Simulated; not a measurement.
# Levels of theory for AgAuTe4 (P2/c)

All numbers come from a PAW code. Calculated for a static, non-magnetic cell.

AgAuTe4 (started from an entry of an open crystallographic database), relaxed with r2SCAN. Ag is surrounded by 4 Te at 2.78–2.94 Å; Te is surrounded by 1 Au at 2.68 Å and 1 Te at 2.81 Å and 1 Ag at 2.94 Å; Te is surrounded by 1 Au at 2.71 Å and 1 Ag at 2.78 Å and 1 Te at 2.81 Å; Au is surrounded by 4 Te at 2.68–2.71 Å.

Space group P2/c (No. 13). a = 9.002 Å, b = 4.618 Å, c = 10.250 Å, α = 90.00°, β = 123.90°, γ = 90.00°
```json
{"atom": "Ag", "site": "2f", "symmetry": "2", "x": "0.5000", "y": "0.5248", "z": "0.2500"}
{"atom": "Te", "site": "4g", "symmetry": "1", "x": "0.7063", "y": "0.0382", "z": "0.7062"}
{"atom": "Te", "site": "4g", "symmetry": "1", "x": "0.1947", "y": "0.3894", "z": "0.9571"}
{"atom": "Au", "site": "2a", "symmetry": "-1", "x": "0.0000", "y": "0.0000", "z": "0.0000"}
```

Band edges at fixed r2SCAN geometry:

| level | k mesh | gap (eV) | kind | edges | least direct gap (eV) | rough cost |
| --- | --- | --- | --- | --- | --- | --- |
| LDA | 4×6×4 | none (overlap 0.19) | – | – | – | 100 core-seconds |
| PBE | 4×6×4 | none (overlap 0.16) | – | – | – | 2.7 core-minutes |
| r2SCAN | 4×6×4 | none (overlap 0.05) | – | – | – | 3 core-minutes |
| HSE06 | 2×4×2 | 0.18 | indirect | Z–D (0.80) → Z | 0.79 | 24 core-minutes |

All runs use a smearing of 0.02 eV.
Wave cutoffs: 420 eV, 500 eV (r2SCAN).
Points off the special ones are mesh points or PBE's searched band edges, reused at the other levels.
Costs come from shared machines and give only the order; PBE's includes the band path. The runs had 4 threads of AMD EPYC 7R43 64-Core Processor (Zen 3), with other jobs on the host.

HSE06 gives an indirect gap of 0.18 eV, from Z–D (0.80 of the way from Z) to Z; the least direct gap is 0.79 eV at Z–D (0.70 of the way from Z).

The levels disagree on the kind of gap: indirect with HSE06; no gap with LDA, PBE, r2SCAN.

No spin-orbit coupling is included; it can move band edges with weight on the heavy atoms by tenths of an eV.

Where bands overlap the cell is a metal at that level, and these k meshes limit energies, forces and stress. Overlaps of a few tenths of an eV in semilocal functionals can be an artefact that a hybrid or GW lifts.

The meshes of the hybrids are coarse, so their gaps aren't converged to the digits shown.
